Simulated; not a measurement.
Crystal: AgAu.

```
CELL_PARAMETERS angstrom
1.45759 0.84154 4.73064
-1.45759 0.84154 4.73064
0.00000 -1.68308 4.73064
ATOMIC_POSITIONS crystal
Au 0.50000 0.50000 0.50000
Ag 0.00000 0.00000 0.00000
```

The cell comes from a database or a generator and needn't be the stable form of this composition.

- Program: an electronic-structure code
- Task: relaxation of cell and atoms
- Functional: PBEsol
- Potentials or basis: all-electron LAPW, scalar-relativistic
- Basis error allowed: 0.001 eV/atom
- k mesh: 11 × 11 × 11
- Occupations: fermi-dirac, width 0.05 eV
- Spin: no spin polarisation

At the start: volume 17.41 Å³/atom.

Q: Where does the relaxation end?

A: Over 5 steps the energy falls by 10.7 meV/atom and the volume is 16.80 Å³/atom (-3.5 %); space group R-3m (No. 166, to 0.05 Å).

The path:
| step | energy change (eV) | largest force (eV/Å) | volume (Å³) |
| --- | --- | --- | --- |
| 1 | 0.0000 | 0.0000 | 34.82 |
| 2 | -0.0207 | 0.0000 | 33.75 |
| 3 | -0.0213 | 0.0000 | 33.56 |
| 4 | -0.0213 | 0.0000 | 33.60 |
| 5 | -0.0213 | 0.0000 | 33.60 |

Final structure:
```
Au Ag
1.0
     1.43282    0.82724    4.72413
    -1.43282    0.82724    4.72413
     0.00000   -1.65448    4.72413
Au Ag
1 1
Direct
  0.50000 0.50000 0.50000
  0.00000 0.00000 0.00000
```

The PBEsol cell relaxation behind this (2 atoms in its input) took 7.5 min of wall time on one thread of Intel Xeon at 2.5 GHz (Skylake/Cascade Lake), with a peak memory of 0.73 GiB. The command was `dft run input.yaml --threads 1 --pin off --max-ram 3072MiB --backend cpu --events-out ev --progress --plain --runs-dir out`. The host was shared with other jobs. The program was a development build.
